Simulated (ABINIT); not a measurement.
SrMoO3:

```
Mo Sr O
1.0
     4.08058    0.00000    0.00000
     0.00000    4.08058    0.00000
     0.00000    0.00000    4.08058
Mo Sr O
1 1 3
Cartesian
  0.0000 0.0000 0.0000
  2.0403 2.0403 2.0403
  0.0000 0.0000 2.0403
  0.0000 2.0403 0.0000
  2.0403 0.0000 0.0000
```

The cell is a database's computed one.

Base run:

| Quantity | Value |
| --- | --- |
| Program | ABINIT 10.8.3 (patched build) |
| Functional | WC |
| Potentials or basis | JTH PAW PBE v2.0 |
| Cutoff | 626 eV |
| k mesh | 7 × 7 × 7 |
| Occupations | fermi-dirac, width 0.05 eV |
| Spin | no spin polarisation |

Its results: band gap on the k mesh none (metal or under the smearing width); pressure -15.3 GPa.

**Question.** The run is repeated on the same cell with these changes: functional from WC to rPW86PBE. What comes out?

**Answer.** Band gap on the k mesh none (metal or under the smearing width); pressure -5.1 GPa.

Caveats: so large a pressure means that the cell lies far from this level's equilibrium, or that cutoff or potentials fall short (some runs); the potentials were made for another functional, which shifts forces and pressure (some runs); the PAW data sets were made with another functional, which shifts forces and pressure a little (some runs).

Wall times with 5 atoms in the input: WC band structure, 2.4 min; rPW86PBE band structure, 2.5 min. They ran on one thread of Arm Neoverse V1. Launch command: `abinit run.abi > log 2>&1`. The times give a sense of scale, and aren't a controlled comparison. The hosts were shared, so the times are rough.
